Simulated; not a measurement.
# MgZnO2: a two-dimensional strain map, part 3 of 3

The task, for MgZnO2: strain the cell in the xy plane and along z independently.

DFT PBEsol, scalar-relativistic, plane waves, PAW. Earlier steps stand in the parts before.

## (17) Changing settings: occupations.method cold, occupations.width 0.15, n_extra_bands 32

File input.yaml:

```yaml
crystal:
  lattice:
    - [3.4048722488, 0.0, 0.0]
    - [-1.7024361244, 2.9487058642, 0.0]
    - [0.0, 0.0, 5.2091]
  atoms:
    - { symbol: Mg, position: [0.3333333333, 0.6666666667, 0.49674] }
    - { symbol: Zn, position: [0.6666666667, 0.3333333333, 0.003184] }
    - { symbol: O, position: [0.3333333333, 0.6666666667, 0.882732] }
    - { symbol: O, position: [0.6666666667, 0.3333333333, 0.389344] }
basis:
  ecutwfc: 420
kpoints:
  mp_grid: { grid: [9, 9, 6] }
hamiltonian:
  xc: pbesol
scf:
  occupations: { method: cold, width: 0.15 }
  n_extra_bands: 32
output:
  forces: true
  eigenvalues: true
  stress: true
```

Launch:

```sh
$ dft run input.yaml --threads 1 --pin off --max-ram 1228MiB --backend cpu --events-out ev --progress --plain --runs-dir out
```

The program printed:

```text
Warning: RAYON_NUM_THREADS=1 ignored (pool sized by the plan → 1); use --threads N
scf.n_extra_bands = 32 over 17 filled bands (N_el = 34.0): the run solves 49 bands
Engine: dft, x86_64-unknown-linux-gnu
Pseudopotentials: kind: paw
Pseudopotential: Mg, paw, valence charge 10, recommended cutoff 420 eV (normal), Mg.paw
Pseudopotential: Zn, paw, valence charge 12, recommended cutoff 420 eV (normal), Zn.paw
Pseudopotential: O, paw, valence charge 6, recommended cutoff 420 eV (normal), O.paw
Functional definition: PBEsol
  exchange = pbesol_x
  correlation = pbesol_c
Crystal: 4 atoms, lattice volume = 52.299 Å³
Basis set: ecut = 420 eV, 1037 PW (Γ), exchange–correlation on 48×48×72 points (8 copies of the dense FFT grid, shifted against one another)
Bands: 49, of which v1, the nominal top of the filled ones, is band 17 counted from 1 (16 counted from 0)
Symmetry: 6 space group operations
Space group: P3m1 (ITA 156), of the structure as read, at distance tolerance 3.7e-5 Å
k-points: 62 of 486 (time reversal used)
Non-local potential: Mg, projectors of the file, l = 0: 3, l = 1: 2, l = 2: 1
Non-local potential: Zn, projectors of the file, l = 0: 2, l = 1: 2, l = 2: 3, l = 3: 1
Non-local potential: O, projectors of the file, l = 0: 2, l = 1: 2, l = 2: 1
PAW form: soft (Blöchl's): semilocal exchange-correlation on the pseudo side does not see the compensation charge
PAW frozen core: Mg, regenerated for the run's functional, and the local potential with it (the file was generated under x = pbe(κ = 0.804, μ = 0.2195149727645171), c = pbe(β = 0.06672455060314922))
PAW frozen core: Zn, regenerated for the run's functional, and the local potential with it (the file was generated under x = pbe(κ = 0.804, μ = 0.2195149727645171), c = pbe(β = 0.06672455060314922))
PAW frozen core: O, regenerated for the run's functional, and the local potential with it (the file was generated under x = pbe(κ = 0.804, μ = 0.2195149727645171), c = pbe(β = 0.06672455060314922))
PAW one-centre angular grid: Mg, 110 points (default); XC on 64 Gauss nodes
PAW one-centre angular grid: Zn, 590 points (default); XC on 64 Gauss nodes
PAW one-centre angular grid: O, 110 points (default); XC on 64 Gauss nodes
Initial density: superposition of atomic densities (neutral atoms: chi_scale 0, normalization atom), corrected by the library's trained network
Initial wavefunctions: pseudopotential atomic-orbital guess
Functional: x = pbesol(κ = 0.804, μ = 0.12345679012345678), c = pbesol(β = 0.046)
SCF iter   1: F=—  HF=-6317.615189 eV  |F-HF|=—  |Δ(HF+E_count)|=         —  Δρ=1.50e-2  dr2=1.03e-1  ethr=1.77e-3  ⟨swp⟩=5.5  Hψ=13397  notcnv=0  defer=1202
preconditioner: auto → Resta (q_TF=auto, 2.539 Å⁻¹)  ε∞=1.9  [insulator: Δε(μ)=1.372 eV  Ē_g=28.153 eV  σ=0.150 eV  W_gap=1.00  n_scr=22 (ndim 8)  ℏωp=26.2 eV  f_vac=0.055  D(μ)=-0.00/eV (n_scr^D=0)  ε∞_Penn≈1.9]
SCF iter   2: F=—  HF=-6317.592185 eV  |F-HF|=—  |Δ(HF+E_count)|=   2.30e-2  S|Δr|=    0.00e0  Δρ=5.91e-3  dr2=1.18e-2  ethr=3.02e-4  ⟨swp⟩=2.3  Hψ=4052  notcnv=0  defer=1343
SCF iter   3: F=—  HF=-6317.588975 eV  |F-HF|=—  |Δ(HF+E_count)|=   3.21e-3  S|Δr|=    0.00e0  Δρ=8.28e-4  dr2=2.59e-4  ethr=3.48e-5  ⟨swp⟩=2.0  Hψ=1924  notcnv=0  defer=1343
SCF iter   4: F=—  HF=-6317.588999 eV  |F-HF|=—  |Δ(HF+E_count)|=   2.41e-5  S|Δr|=    0.00e0  Δρ=5.06e-4  dr2=1.05e-4  ethr=7.61e-7  ⟨swp⟩=2.0  Hψ=2493  notcnv=0  defer=1343
SCF iter   5: F=—  HF=-6317.588979 eV  |F-HF|=—  |Δ(HF+E_count)|=   1.98e-5  S|Δr|=    0.00e0  Δρ=1.18e-4  dr2=6.12e-6  ethr=3.09e-7  ⟨swp⟩=2.0  Hψ=2178  notcnv=0  defer=1343
SCF iter   6: F=—  HF=-6317.589007 eV  |F-HF|=—  |Δ(HF+E_count)|=   2.77e-5  S|Δr|=    0.00e0  Δρ=8.02e-5  dr2=2.41e-6  ethr=1.80e-8  ⟨swp⟩=2.0  Hψ=2551  notcnv=0  defer=1343
SCF iter   7: F=—  HF=-6317.589007 eV  |F-HF|=—  |Δ(HF+E_count)|=   1.70e-7  S|Δr|=    0.00e0  Δρ=1.91e-5  dr2=1.15e-7  ethr=7.10e-9  ⟨swp⟩=2.0  Hψ=2158  notcnv=0  defer=1343
SCF iter   8: F=-6317.589007 eV  HF=-6317.589007 eV  |F-HF|=1.00e-8  |Δ(HF+E_count)|=   1.17e-7  S|Δr|=    0.00e0  Δρ=6.50e-6  dr2=2.17e-8  ethr=2.94e-10  ⟨swp⟩=11.7  Hψ=17010  notcnv=0
SCF 1 converged in 8 iterations: F = -6317.589007 eV  dr2 = 2.17e-8
SCF converged after 8 iterations
Stability not checked: this state was not tested for a lower state beside it, because cold or Methfessel-Paxton smearing, or corrected tetrahedra, fill the levels in a way that the test cannot read (fill_not_monotonic; see scf.lower_state_search)
Free energy (F): -6317.589007 eV
Harris-Foulkes:  -6317.589007 eV  (|F-HF|=1.00e-8)
Internal energy: -6317.589007 eV  (E = F + TS)
E sigma→0 (E₀):  -6317.589007 eV
Fermi energy:    5.792291 eV
Step filling:    the computed levels leave a gap of 1.5121 eV = 10.1 smearing widths at the electron count; against every level under it full and every level over it empty, smearing changes F+E_penalty+E_count by -2.12e-14 meV and its σ→0 estimate by -2.05e-12 meV
--- Per-component energies (eV) ---
  E_band       = -341.257325
  E_kinetic    = 553.787724
  E_local      = -4008.525829  (includes V_loc(G=0)·N_el)
  E_nonlocal   = 812.599892
  E_hartree    = 1538.270003
  E_xc         = -308.654745
  E_vxc        = -274.944320  (∫ρ·V_xc dr)
  E_paw        = -2380.562873  (= ΣΔE_a)
  E_vpaw       = -500.720198  (= ΣTr[D̂ρ^β])
  E_aug_tail   = 0.004489  (compensation charges beyond the density's cutoff)
  E_ewald      = -2525.434460
  E_core_change = 0.926793  (= ΣΔE_core)
  E_smearing   = 0.000000  (= −TS)
  E_closure    = 0.000000  (closes the sum)
  Σ components = -6317.589007   (vs F -6317.589007, Δ=0.00e0)
--- Forces (eV/Å), atoms counted from 1 ---
  atom   1  Mg     0.00000000     0.00000000    -0.18945947
  atom   2  Zn    -0.00000000     0.00000000    -0.07809303
  atom   3  O     -0.00000000    -0.00000000     0.32626711
  atom   4  O     -0.00000000     0.00000000    -0.05871233
  max |Σ_I F_I| component: 2.27e-6 eV/Å
--- Stress (GPa, compression-positive) ---
      -12.295317       0.000000       0.000000
        0.000000     -12.295317       0.000000
       -0.000000       0.000000      -7.545156
  P = ⅓ Tr σ = -10.7119 GPa (-107.119 kbar)
--- Band table (eV; the first three rows and the last of 62) ---
  k-point 0: bands = ["-67.3537", "-34.3138", "-34.2922", "-34.2922", "-11.7285", "-11.0144", "0.0938", "0.0938", "0.4783", "0.8629", "0.8629", "0.9943", "3.8662", "3.8662", "4.8507", "4.9227", "4.9227", "6.4347", "11.1962", "13.6024", "17.4092", "17.4092", "19.1624", "19.1624", "20.1797", "20.8524", "21.6829", "21.6829", "23.3167", "23.3167", "23.4828", "26.5339", "27.7184", "27.7184", "28.4576", "30.6835", "30.6835", "32.0366", "32.9835", "35.7089", "35.7089", "38.5699", "38.5699", "39.4121", "39.4121", "39.6844", "41.0705", "41.0705", "42.5067"]
  k-point 1: bands = ["-67.3537", "-34.3138", "-34.2922", "-34.2922", "-11.6890", "-11.0577", "0.0932", "0.0932", "0.3037", "0.8589", "0.8589", "1.2442", "3.8895", "3.8895", "4.4683", "4.9068", "4.9068", "6.9464", "10.8986", "13.9143", "17.3440", "17.3440", "19.0155", "19.0155", "19.1014", "21.2520", "21.8993", "21.8993", "23.6393", "23.6889", "23.6889", "26.9004", "27.5157", "27.5157", "28.7613", "30.4417", "30.4417", "32.4306", "32.7368", "35.2535", "35.2535", "36.8702", "36.8702", "39.2110", "40.9606", "40.9606", "41.7352", "42.9779", "42.9779"]
  k-point 2: bands = ["-67.3537", "-34.3139", "-34.2922", "-34.2922", "-11.5868", "-11.1676", "0.0920", "0.0920", "0.1081", "0.8508", "0.8508", "1.6209", "3.9160", "3.9385", "3.9385", "4.8725", "4.8725", "7.8769", "10.2022", "14.7241", "17.2338", "17.2338", "17.4458", "18.7312", "18.7312", "21.7240", "22.5726", "22.5726", "23.5249", "24.1092", "24.1093", "27.4295", "27.4295", "27.4594", "29.6072", "29.6418", "29.6418", "32.1436", "34.0100", "34.4404", "34.4405", "35.7177", "35.7177", "37.8466", "39.1717", "43.3365", "43.3365", "46.1285", "46.1286"]
  k-point 61: bands = ["-67.3526", "-34.3115", "-34.3070", "-34.3022", "-11.1131", "-10.8872", "0.2426", "0.3806", "0.4476", "0.8533", "1.0470", "1.1271", "2.2681", "2.5347", "3.0952", "4.0282", "4.3776", "12.5602", "12.8298", "12.8575", "13.3739", "13.5241", "16.0507", "19.5023", "20.7896", "20.8614", "21.3572", "22.3919", "24.8966", "26.5374", "27.2460", "29.3075", "29.5169", "29.8947", "30.5980", "33.7200", "34.4585", "34.6148", "35.0816", "35.8621", "37.0116", "38.0382", "38.1311", "38.4682", "39.4910", "40.4919", "41.4241", "41.5999", "41.9213"]
```

It took 8.5 s on 1 thread of an x86-64 CPU, shared host; peak memory 0.5 GiB.

| run | ending | energy change | pressure (GPa) | gap (eV) | force (eV/Å) | cycles | time |
| --- | --- | --- | --- | --- | --- | --- | --- |
| step 16 | converged | 0 | -10.7 | 1.51 | 0.33 | 8 | 5.2 s |
| variant | converged | 0.0 meV/atom (σ→0) | -10.7 | 1.51 | 0.33 | 8 | 8.5 s |

The changed input (smearing and band count) leaves the energy the same to the digits printed. Cost: 8.5 s against 5.2 s.

## (18) Point p = 0.030, q = 0.030

File input.yaml:

```yaml
crystal:
  lattice:
    - [3.4048722488, 0.0, 0.0]
    - [-1.7024361244, 2.9487058642, 0.0]
    - [0.0, 0.0, 5.365373]
  atoms:
    - { symbol: Mg, position: [0.3333333333, 0.6666666667, 0.49674] }
    - { symbol: Zn, position: [0.6666666667, 0.3333333333, 0.003184] }
    - { symbol: O, position: [0.3333333333, 0.6666666667, 0.882732] }
    - { symbol: O, position: [0.6666666667, 0.3333333333, 0.389344] }
basis:
  ecutwfc: 420
kpoints:
  mp_grid: { grid: [9, 9, 6] }
hamiltonian:
  xc: pbesol
scf:
  occupations: { method: gaussian, width: 0.05 }
output:
  forces: true
  stress: true
  eigenvalues: true
```

Launch:

```sh
$ dft run input.yaml --threads 1 --pin off --max-ram 1228MiB --backend cpu --events-out ev --progress --plain --runs-dir out
```

The program printed (excerpt; [...] marks lines left out):

```text
Warning: RAYON_NUM_THREADS=1 ignored (pool sized by the plan → 1); use --threads N
[...]
[... 5 set-up lines as earlier in the session ...]
[...]
Crystal: 4 atoms, lattice volume = 53.868 Å³
[...]
--- Stress (GPa, compression-positive) ---
      -13.195426       0.000000      -0.000000
        0.000000     -13.195426       0.000000
        0.000000       0.000000     -12.724311
  P = ⅓ Tr σ = -13.0384 GPa (-130.384 kbar)
--- Band table (eV; the first three rows and the last of 62) ---
  k-point 0: bands = ["-67.7462", "-34.7066", "-34.6826", "-34.6826", "-11.9168", "-11.2556", "-0.2044", "-0.2044", "0.1499", "0.5433", "0.5433", "0.8009", "3.6489", "3.6489", "4.4981", "4.6163", "4.6163", "6.0295", "10.7741", "12.9107", "17.1243"]
[...]
```

Run time: 5.5 s. Hardware: 1 thread of an x86-64 CPU, shared host; peak memory 0.43 GiB.

## (19) Point p = -0.030, q = -0.015

input.yaml, as its differences from that of step 18:

```diff
@@ -2,5 +2,5 @@
   lattice:
-    - [3.4048722488, 0.0, 0.0]
-    - [-1.7024361244, 2.9487058642, 0.0]
-    - [0.0, 0.0, 5.365373]
+    - [3.2065301761, 0.0, 0.0]
+    - [-1.603265088, 2.7769365905, 0.0]
+    - [0.0, 0.0, 5.1309635]
   atoms:
```

Launch:

```sh
$ dft run input.yaml --threads 1 --pin off --max-ram 1228MiB --backend cpu --events-out ev --progress --plain --runs-dir out
```

The program printed (excerpt; [...] marks lines left out):

```text
[...]
SCF converged after 8 iterations
Free energy (F): -6317.755727 eV
[...]
E sigma→0 (E₀):  -6317.755727 eV
Fermi energy:    7.591857 eV
[...]
--- Forces (eV/Å), atoms counted from 1 ---
  atom   1  Mg    -0.00000000     0.00000000     0.12862121
  atom   2  Zn     0.00000000    -0.00000000     0.17729870
  atom   3  O      0.00000000    -0.00000000    -0.06932431
[...]
--- Stress (GPa, compression-positive) ---
        6.572441      -0.000000      -0.000000
        0.000000       6.572441      -0.000000
       -0.000000      -0.000000       2.160856
  P = ⅓ Tr σ = 5.1019 GPa (51.019 kbar)
--- Band table (eV; the first three rows and the last of 62) ---
  k-point 0: bands = ["-65.3684", "-32.3402", "-32.3054", "-32.3054", "-10.9101", "-9.9767", "1.2809", "1.2809", "1.5293", "2.1749", "2.4721", "2.4721", "5.2785", "5.2785", "6.4008", "6.7089", "6.7089", "8.4739", "13.6113", "15.5947", "20.2954"]
[...]
```

Wall time 4.7 s (1 thread of an x86-64 CPU, shared host); peak memory 0.43 GiB.

## (20) At p = -0.030, q = 0.015

input.yaml, as its differences from that of step 19:

```diff
@@ -4,3 +4,3 @@
     - [-1.603265088, 2.7769365905, 0.0]
-    - [0.0, 0.0, 5.1309635]
+    - [0.0, 0.0, 5.2872365]
   atoms:
```

Launch:

```sh
$ dft run input.yaml --threads 1 --pin off --max-ram 1228MiB --backend cpu --events-out ev --progress --plain --runs-dir out
```

The program printed (excerpt; [...] marks lines left out):

```text
[...]
SCF converged after 8 iterations
Free energy (F): -6317.740274 eV
[...]
E sigma→0 (E₀):  -6317.740274 eV
Fermi energy:    7.167781 eV
[...]
--- Forces (eV/Å), atoms counted from 1 ---
  atom   1  Mg    -0.00000000     0.00000000     0.33897814
  atom   2  Zn    -0.00000000    -0.00000000     0.39956586
  atom   3  O      0.00000000    -0.00000000    -0.26152641
[...]
--- Stress (GPa, compression-positive) ---
        4.602325       0.000000       0.000000
        0.000000       4.602325       0.000000
       -0.000000       0.000000      -5.354989
  P = ⅓ Tr σ = 1.2832 GPa (12.832 kbar)
--- Band table (eV; the first three rows and the last of 62) ---
  k-point 0: bands = ["-65.7990", "-32.7692", "-32.7341", "-32.7341", "-11.1367", "-10.2572", "0.9566", "0.9566", "1.1980", "1.9131", "2.1152", "2.1152", "5.0189", "5.0189", "5.9680", "6.3473", "6.3473", "7.9872", "13.1482", "14.8211", "19.9809"]
[...]
```

Run time: 4.5 s. Hardware: 1 thread of an x86-64 CPU, shared host; peak memory 0.39 GiB.

## (21) All points together

Energy above the undisturbed cell in meV/atom; points alike by symmetry are filled in, and a dash was not computed:

```csv
p \ q,-0.030,-0.015,0.000,0.015,0.030
-0.030,4.7,-0.1,-0.2,3.8,11.3
-0.015,–,–,–,–,–
0.000,-3.1,–,0.0,–,18.7
0.015,–,–,–,–,–
0.030,31.2,–,41.6,–,66.7
```

Pressure in GPa:

| p \ q | -0.030 | -0.015 | 0.000 | 0.015 | 0.030 |
| --- | --- | --- | --- | --- | --- |
| -0.030 | 7.4 | 5.1 | 3.1 | 1.3 | -0.3 |
| -0.015 | – | – | – | – | – |
| 0.000 | -1.4 | – | -5.0 | – | -7.8 |
| 0.015 | – | – | – | – | – |
| 0.030 | -7.6 | – | -10.7 | – | -13.0 |

Gap on the mesh in eV:

```
 p \ q  -0.030  -0.015  0.000  0.015  0.030
-0.030    1.83    1.77   1.70   1.64   1.58
-0.015       –       –      –      –      –
 0.000    1.73       –   1.62      –   1.51
 0.015       –       –      –      –      –
 0.030    1.61       –   1.51      –   1.41
```

## (22) What came out

The summary covers parts 1 to 3.

```
                                                                                             quantity                                         value
                                                                                        highest point      66.7 meV/atom at (p, q) = (0.030, 0.030)
                                                                    lowest point away from the origin              -3.1 meV/atom at (0.000, -0.030)
                                             step 3, run with mp_grid.grid [1, 1, 1] (against step 2)  converged, 10 SCF cycles; not a sound result
                                            step 7, run with occupations.width 0.025 (against step 6)                                  0.0 meV/atom
                   step 9, run with n_extra_bands 8, accuracy high, ecutwfc left out (against step 8)                                  0.0 meV/atom
                                             step 12, run with preconditioner resta (against step 11)                                  0.0 meV/atom
                                            step 14, run with dr2_threshold 1.0e-08 (against step 13)                                  0.0 meV/atom
step 17, run with occupations.method cold, occupations.width 0.15, n_extra_bands 32 (against step 16)                                  0.0 meV/atom
```

Of the points run, the lowest is (0.000, -0.030), 3.1 meV/atom below the undisturbed cell, which was taken as given and not relaxed at this level. At |p| = |q| = 0.030, points where p and q have the same sign cost 35.7 meV/atom on average, those of opposite sign 21.2: stretching in the plane is cheaper with a contraction along z. The gap on the mesh runs from 1.41 to 1.83 eV over the map.
